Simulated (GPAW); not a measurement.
# TaTi3 (Pm-3m) in GPAW: notebook, part 2 of 2

GPAW 26.7.0.

**3. Band structure, LDA**

run.py

```python
from ase import Atoms
from ase.dft.bandgap import bandgap
from ase.io import write
from ase.units import GPa
from gpaw import GPAW, PW

atoms = Atoms(['Ta', 'Ti', 'Ti', 'Ti'],
              cell=[[4.133054, 0.0, 0.0],
                    [0.0, 4.133054, 0.0],
                    [0.0, 0.0, 4.133054]],
              scaled_positions=[[0.0, 0.0, 0.0],
                                [0.5, 0.5, 0.0],
                                [0.5, 0.0, 0.5],
                                [0.0, 0.5, 0.5]],
              pbc=True)

calc = GPAW(mode=PW(600),
            xc='LDA',
            kpts={'size': (7, 7, 7), 'gamma': True},
            occupations={'name': 'fermi-dirac', 'width': 0.05},
            nbands=45,
            convergence={'density': 1e-05, 'energy': 1e-05},
            maxiter=150,
            txt='gpaw.txt')
atoms.calc = calc
energy = atoms.get_potential_energy()
forces = atoms.get_forces()
stress = atoms.get_stress()
calc.write('gs.gpw')
write('result.traj', atoms)
print(f'Energy: {energy:.6f} eV')
print('Forces (eV/A):')
print(forces.round(4))
print('Stress (GPa):', (stress / GPa).round(3))
print('Fermi level:', round(calc.get_fermi_level(), 4), 'eV')
print(f'Gap: {bandgap(calc)[0]:.4f} eV, direct: {bandgap(calc, direct=True)[0]:.4f} eV')

path = atoms.cell.bandpath('GXMGRX,MR', npoints=80, eps=1e-4)
bs_calc = calc.fixed_density(kpts=path, symmetry='off', nbands=65,
                             convergence={'bands': 'CBM+6.0', 'eigenstates': 1e-6}, txt='bands.txt')
bs = bs_calc.band_structure()
bs.write('bs.json')
print(f'Gap on the path: {bandgap(bs_calc)[0]:.4f} eV')
```

Potentials or basis: the program's PAW data sets (release 1.2.1) made for this functional, pw.

Launch:

```
OMP_NUM_THREADS=1 python run.py
```

gpaw.txt:

```text
__  _  _
 | _ |_)|_||  |
 |__||  | ||/\| - 26.7.0

Input parameters:
  mode=PW(ecut=600.0),
  convergence={'density': 1e-05, 'energy': 1e-05},
  kpts=MonkhorstPack(size=(7, 7, 7), gamma=True),
  maxiter=150,
  nbands=45,
  occupations=Occupations(name='fermi-dirac', width=0.05),
  xc=XC(name='LDA')

Diagonalizing LCAO Hamiltonian
Converting LCAO to pw mode
    .---------.
   /|         |
  / |         |
 *  |         |
 | Ti         |
 |  .---------.
 | /  Tii    /
 |/         /
 Ta--------*

Atoms  # Å, Bohr magnetons
|   | symbol |        x |        y |        z |    initial magnetic moments |
|---|--------|----------|----------|----------|-----------------------------|
| 0 |     Ta | 0.000000 | 0.000000 | 0.000000 | ( 0.0000,  0.0000,  0.0000) |
| 1 |     Ti | 2.066527 | 2.066527 | 0.000000 | ( 0.0000,  0.0000,  0.0000) |
| 2 |     Ti | 2.066527 | 0.000000 | 2.066527 | ( 0.0000,  0.0000,  0.0000) |
| 3 |     Ti | 0.000000 | 2.066527 | 2.066527 | ( 0.0000,  0.0000,  0.0000) |

Unit cell  # Å
| periodic |        x |        y |        z |  lengths |    angles |
|----------|----------|----------|----------|----------|-----------|
|      yes | 4.133054 | 0.000000 | 0.000000 | 4.133054 | 90.000000 |
|      yes | 0.000000 | 4.133054 | 0.000000 | 4.133054 | 90.000000 |
|      yes | 0.000000 | 0.000000 | 4.133054 | 4.133054 | 90.000000 |

Number of symmetries: 48
Symmetry operations  # r_c * U_cc + t_c -> r_c
|    | kind |            matrix            |
|----|------|------------------------------|
|  0 |  E   |  1, 0, 0,  0, 1, 0,  0, 0, 1 |
|  1 |  σ   |  1, 0, 0,  0, 1, 0,  0, 0,-1 |
|  2 |  σ   |  1, 0, 0,  0, 0, 1,  0, 1, 0 |
|  3 |  C4  |  1, 0, 0,  0, 0, 1,  0,-1, 0 |
|  4 |  C4  |  1, 0, 0,  0, 0,-1,  0, 1, 0 |
|  5 |  σ   |  1, 0, 0,  0, 0,-1,  0,-1, 0 |
|  6 |  σ   |  1, 0, 0,  0,-1, 0,  0, 0, 1 |
|  7 |  C2  |  1, 0, 0,  0,-1, 0,  0, 0,-1 |
|  8 |  σ   |  0, 1, 0,  1, 0, 0,  0, 0, 1 |
|  9 |  C2  |  0, 1, 0,  1, 0, 0,  0, 0,-1 |
| 10 |  C3  |  0, 1, 0,  0, 0, 1,  1, 0, 0 |
| 11 |  S6  |  0, 1, 0,  0, 0, 1, -1, 0, 0 |
| 12 |  S6  |  0, 1, 0,  0, 0,-1,  1, 0, 0 |
| 13 |  C3  |  0, 1, 0,  0, 0,-1, -1, 0, 0 |
| 14 |  C4  |  0, 1, 0, -1, 0, 0,  0, 0, 1 |
| 15 |  S4  |  0, 1, 0, -1, 0, 0,  0, 0,-1 |
| 16 |  C3  |  0, 0, 1,  1, 0, 0,  0, 1, 0 |
| 17 |  S6  |  0, 0, 1,  1, 0, 0,  0,-1, 0 |
| 18 |  σ   |  0, 0, 1,  0, 1, 0,  1, 0, 0 |
| 19 |  C4  |  0, 0, 1,  0, 1, 0, -1, 0, 0 |
| 20 |  C2  |  0, 0, 1,  0,-1, 0,  1, 0, 0 |
| 21 |  S4  |  0, 0, 1,  0,-1, 0, -1, 0, 0 |
| 22 |  S6  |  0, 0, 1, -1, 0, 0,  0, 1, 0 |
| 23 |  C3  |  0, 0, 1, -1, 0, 0,  0,-1, 0 |
| 24 |  S6  |  0, 0,-1,  1, 0, 0,  0, 1, 0 |
| 25 |  C3  |  0, 0,-1,  1, 0, 0,  0,-1, 0 |
| 26 |  C4  |  0, 0,-1,  0, 1, 0,  1, 0, 0 |
| 27 |  σ   |  0, 0,-1,  0, 1, 0, -1, 0, 0 |
| 28 |  S4  |  0, 0,-1,  0,-1, 0,  1, 0, 0 |
| 29 |  C2  |  0, 0,-1,  0,-1, 0, -1, 0, 0 |
| 30 |  C3  |  0, 0,-1, -1, 0, 0,  0, 1, 0 |
| 31 |  S6  |  0, 0,-1, -1, 0, 0,  0,-1, 0 |
| 32 |  C4  |  0,-1, 0,  1, 0, 0,  0, 0, 1 |
| 33 |  S4  |  0,-1, 0,  1, 0, 0,  0, 0,-1 |
| 34 |  S6  |  0,-1, 0,  0, 0, 1,  1, 0, 0 |
| 35 |  C3  |  0,-1, 0,  0, 0, 1, -1, 0, 0 |
| 36 |  C3  |  0,-1, 0,  0, 0,-1,  1, 0, 0 |
| 37 |  S6  |  0,-1, 0,  0, 0,-1, -1, 0, 0 |
| 38 |  σ   |  0,-1, 0, -1, 0, 0,  0, 0, 1 |
| 39 |  C2  |  0,-1, 0, -1, 0, 0,  0, 0,-1 |
| 40 |  σ   | -1, 0, 0,  0, 1, 0,  0, 0, 1 |
| 41 |  C2  | -1, 0, 0,  0, 1, 0,  0, 0,-1 |
| 42 |  C2  | -1, 0, 0,  0, 0, 1,  0, 1, 0 |
| 43 |  S4  | -1, 0, 0,  0, 0, 1,  0,-1, 0 |
| 44 |  S4  | -1, 0, 0,  0, 0,-1,  0, 1, 0 |
| 45 |  C2  | -1, 0, 0,  0, 0,-1,  0,-1, 0 |
| 46 |  C2  | -1, 0, 0,  0,-1, 0,  0, 0, 1 |
| 47 |  i   | -1, 0, 0,  0,-1, 0,  0, 0,-1 |

BZ-sampling:
  Number of BZ points: 343
  Number of IBZ points: 20

  Monkhorst-Pack size: [7, 7, 7]
  Monkhorst-Pack shift: [0, 0, 0]

K-points  # in reciprocal-cell coordinates
|     |                                coordinates |     weight |
|-----|--------------------------------------------|------------|
|   0 | (  0.00000000,   0.00000000,   0.00000000) | 0.00291545 |
|   1 | (  0.14285714,   0.00000000,   0.00000000) | 0.01749271 |
|   2 | (  0.14285714,   0.14285714,   0.00000000) | 0.03498542 |
|   3 | (  0.14285714,   0.14285714,   0.14285714) | 0.02332362 |
|   4 | (  0.28571429,   0.00000000,   0.00000000) | 0.01749271 |
|   5 | (  0.28571429,   0.14285714,   0.00000000) | 0.06997085 |
|   6 | (  0.28571429,   0.14285714,   0.14285714) | 0.06997085 |
|   7 | (  0.28571429,   0.28571429,   0.00000000) | 0.03498542 |
|   8 | (  0.28571429,   0.28571429,   0.14285714) | 0.06997085 |
|   9 | (  0.28571429,   0.28571429,   0.28571429) | 0.02332362 |
| ... |                                            |            |
|  19 | (  0.42857143,   0.42857143,   0.42857143) | 0.02332362 |

Plane wave coefficients: 2373
Cutoff: 600.0 eV

Spin-components: 1 (collinear spins)
Bands:           45
Projectors:      24
Spin-degeneracy: 2
Datatype:        complex128

Parallelization:
  kpt:    1
  domain: 1
  band:   1

Density:
  Valence electrons: 49.0
  Components: 1
  Grid points: [24 24 24]
  Charge: 0.0  # |e|

Potential:
  Grid points: [24 24 24]

species:
  Ta:
    name:    Tantalum
    Z:       73.0
    valence: 13
    core:    60
    charge:  0.0  # [|e|]
    compensation charges:
      type: gauss
      rc: 0.42  # [Å]
      lmax: 2
    cutoffs:
      filter: 2.36  # [Å]
      core: 3.45  # [Å]
    projectors
    | kind |    occ | energy [eV] | rcut [Å] |
    |------|--------|-------------|----------|
    |   5s |  2.000 |     -72.979 |    1.365 |
    |   6s |  2.000 |      -5.599 |    1.365 |
    |   5p |  6.000 |     -39.590 |    1.349 |
    |   6p |  0.000 |      -1.483 |    1.349 |
    |   5d |  3.000 |      -3.794 |    1.307 |
    |    d |        |      23.417 |    1.307 |

    Using partial waves for Ta as LCAO basis

  Ti:
    name:    Titanium
    Z:       22.0
    valence: 12
    core:    10
    charge:  0.0  # [|e|]
    compensation charges:
      type: gauss
      rc: 0.38  # [Å]
      lmax: 2
    cutoffs:
      filter: 2.23  # [Å]
      core: 1.02  # [Å]
    projectors
    | kind |    occ | energy [eV] | rcut [Å] |
    |------|--------|-------------|----------|
    |   3s |  2.000 |     -62.257 |    1.270 |
    |   4s |  2.000 |      -4.593 |    1.270 |
    |   3p |  6.000 |     -38.791 |    1.058 |
    |   4p |  0.000 |      -1.536 |    1.058 |
    |   3d |  2.000 |      -4.463 |    1.058 |
    |    d |        |      22.748 |    1.058 |

    Using partial waves for Ti as LCAO basis

Reference energy: -493444.166760  # eV

eigensolver:
  PPCG
  Converge bands: occupied
  niter=2

density mixing:
  MSR1-Mixer
  Pratt-step length: 0.05
  Maximum mixing coefficient: 0.75
  Old densities: 10
  SVD Regularization: 0.005
  Good broyden scale: 1.0
  Trust region scale: 1.0
  Backstep threshold: 4.0
  History deletion threshold: 6.0
  Fourier metric: weight=20.0, sigma=0.015

occupation numbers:
  Fermi-Dirac:
    width: 0.0500  # eV

poisson solver:
  ecut: 4800.0  # eV

xc functional:
  name: None

convergence criteria:
- Maximum integral of absolute [dens]ity change: 1e-05 electrons / valence electron
- Maximum [total energy] change in last 3 cyles: 1e-05 eV / valence electron
- Maximum integral of absolute [eigenst]ate change: 4e-08 eV^2 / valence electron
maximum number of iterations: 150

SCF iterations
|iter     | |      energy | eigst |  dens |
|---------|-|-------------|-------|-------|
|iter:   1| |  -33.614831 | -0.02 |       |
|iter:   2| |  -33.460537 | -2.28 | -1.27 |
|iter:   3| |  -32.990713 | -0.90 | -1.30 |
|iter:   4| |  -33.043874 | -1.75 | -1.59 |
|iter:   5| |  -32.783548 | -2.32 | -1.48 |
|iter:   6| |  -32.794042 | -3.20 | -2.14 |
|iter:   7| |  -32.793618 | -3.74 | -2.69 |
|iter:   8| |  -32.793621c| -5.27 | -3.40 |
|iter:   9| |  -32.793630c| -6.34 | -4.04 |
|iter:  10| |  -32.793630c| -7.95c| -4.85 |
|iter:  11| |  -32.793630c| -8.18c| -5.37c|

Converged in 11 steps
Energy contributions relative to reference atoms: (reference = -493444.166760)

Energy contributions:
  Kinetic:          13.472949
  Coulomb:         -14.561900
  Zero:             -0.263355
  External:          0.000000
  Xc:              -31.412424
  Entropy:          -0.057801
  Spinorbit:         0.000000
  ----------------------------
  Free energy:     -32.822530
  Extrapolated:    -32.793630

dipole moment: (-28.116188, -28.116188, -28.116188)  # |e|*Ang

Fermi level: 8.983
Eigenvalues  # (at kpt = [0.000, 0.000, 0.000])
| band index |      eig [eV] | occ [0-2] |
|------------|---------------|-----------|
|          0 |       -58.288 |     2.000 |
|        ... |               |           |
|         15 |       -23.406 |     2.000 |
|         16 |         2.374 |     2.000 |
|         17 |         5.742 |     2.000 |
|         18 |         5.742 |     2.000 |
|         19 |         6.302 |     2.000 |
|         20 |         6.831 |     2.000 |
[... 8 lines left out ...]
|         29 |        11.903 |     0.000 |
|         30 |        11.903 |     0.000 |
|        ... |               |           |
|         44 |        21.304 |     0.000 |

No gap
No difference between direct/indirect transitions

Forces  # eV/Ang
|        x |        y |        z |
|----------|----------|----------|
| -0.00000 | -0.00000 |  0.00000 |  # Ta   0
|  0.00000 |  0.00000 | -0.00000 |  # Ti   1
|  0.00000 | -0.00000 |  0.00000 |  # Ti   2
| -0.00000 |  0.00000 |  0.00000 |  # Ti   3

Stress tensor  # eV/Ang^3
|         x |         y |        z |
|-----------|-----------|----------|
|  0.060146 | -0.000000 | 0.000000 |
| -0.000000 |  0.060146 | 0.000000 |
|  0.000000 |  0.000000 | 0.060146 |

# Writing to gs.gpw (mode='')
```

It took 2.7 min on 1 thread of Arm Neoverse V1, shared host; peak memory 0.47 GiB.

Results:

```yaml
Free_energy: -32.8225 eV
Pressure: -9.6 GPa
Band_gap_along_the_path: none (metal or under the smearing width)
```

Levels at the corners of the path, in eV from the Fermi level:
| point | band 22 | band 23 | band 24 | band 25 | band 26 | band 27 |
| --- | --- | --- | --- | --- | --- | --- |
| Γ | -2.15 | -2.15 | 0.75 | 0.75 | 0.75 | 2.51 |
| X | -0.80 | -0.80 | -0.64 | -0.37 | -0.37 | 1.01 |
| M | -0.77 | -0.57 | -0.40 | -0.28 | -0.23 | -0.10 |
| Γ | -2.15 | -2.15 | 0.75 | 0.75 | 0.75 | 2.51 |
| R | 0.46 | 0.62 | 0.62 | 0.62 | 0.63 | 0.65 |
| X | -0.80 | -0.80 | -0.64 | -0.37 | -0.37 | 1.01 |
| M | -0.77 | -0.57 | -0.40 | -0.28 | -0.23 | -0.10 |
| R | 0.46 | 0.62 | 0.62 | 0.62 | 0.63 | 0.65 |

Caveat: spin-orbit coupling is left out, which moves the levels of the heavy elements.

**4. Equation of state, LDA**

run.py

```python
from ase import Atoms
from ase.eos import EquationOfState
from ase.io import Trajectory
from ase.units import GPa
from gpaw import GPAW, PW

atoms = Atoms(['Ta', 'Ti', 'Ti', 'Ti'],
              cell=[[4.133054, 0.0, 0.0],
                    [0.0, 4.133054, 0.0],
                    [0.0, 0.0, 4.133054]],
              scaled_positions=[[0.0, 0.0, 0.0],
                                [0.5, 0.5, 0.0],
                                [0.5, 0.0, 0.5],
                                [0.0, 0.5, 0.5]],
              pbc=True)

traj = Trajectory('eos.traj', 'w')
volumes, energies = [], []
for x in [0.94, 0.96, 0.98, 1.0, 1.02, 1.04, 1.06]:
    a = atoms.copy()
    a.set_cell(atoms.cell * x**(1 / 3), scale_atoms=True)
    calc = GPAW(mode=PW(600),
                xc='LDA',
                kpts={'size': (7, 7, 7), 'gamma': True},
                occupations={'name': 'fermi-dirac', 'width': 0.05},
                nbands=45,
                convergence={'density': 1e-05, 'energy': 1e-05},
                maxiter=150,
                txt=f'eos-{x:.2f}.txt')
    a.calc = calc
    energies.append(a.get_potential_energy(force_consistent=True))
    volumes.append(a.get_volume())
    p = -a.get_stress()[:3].mean() / GPa
    calc.write(f'eos-{x:.2f}.gpw')
    traj.write(a)
    print(f'{x:.2f} {volumes[-1]:10.4f} A^3 {energies[-1]:14.6f} eV {p:9.3f} GPa', flush=True)

v0, e0, B = EquationOfState(volumes, energies, eos='birchmurnaghan').fit()
print(f'V0 = {v0:.4f} A^3, E0 = {e0:.6f} eV, B0 = {B / GPa:.2f} GPa')
```

Launch:

```
OMP_NUM_THREADS=1 python run.py
```

Wall time 5.3 min (1 thread of Arm Neoverse V1, shared host); peak memory 0.32 GiB.

The run converged. Its results:

* Equilibrium volume: 16.44 Å³/atom (rough: see the caveat)
* Bulk modulus: 143 GPa (rough)

Energy against volume, from the lowest point:
```
volume (Å³/atom)  energy (meV/atom)
          16.591               0.00
          16.944               6.05
          17.297              17.93
          17.650              35.27
          18.003              57.39
          18.356              83.95
          18.709             114.53
```

Caveat: the minimum lies near or beyond the end of the volumes run.

**5. Overview**

```tsv
task	level	potentials or basis	band path	band points	pressure (GPa)
band structure	PBEsol	PAW data sets generated in the run's folder for this functional, pw	GXMGRX,MR	80	-5.1
band structure	LDA	the program's PAW data sets (release 1.2.1) made for this functional, pw	GXMGRX,MR	80	-9.6
equation of state	LDA	the program's PAW data sets (release 1.2.1) made for this functional, pw	-	-	-
```

Alike in all rows: no spin polarisation; cell as given; k mesh 7 × 7 × 7; cutoff (eV) 600; smearing fermi-dirac 0.05 eV.

Caveats: spin-orbit coupling is left out, which moves the levels of the heavy elements (some runs); the minimum lies near or beyond the end of the volumes run (some runs).

Total energies depend on the potentials used, so only differences within one code and one set of settings carry meaning.
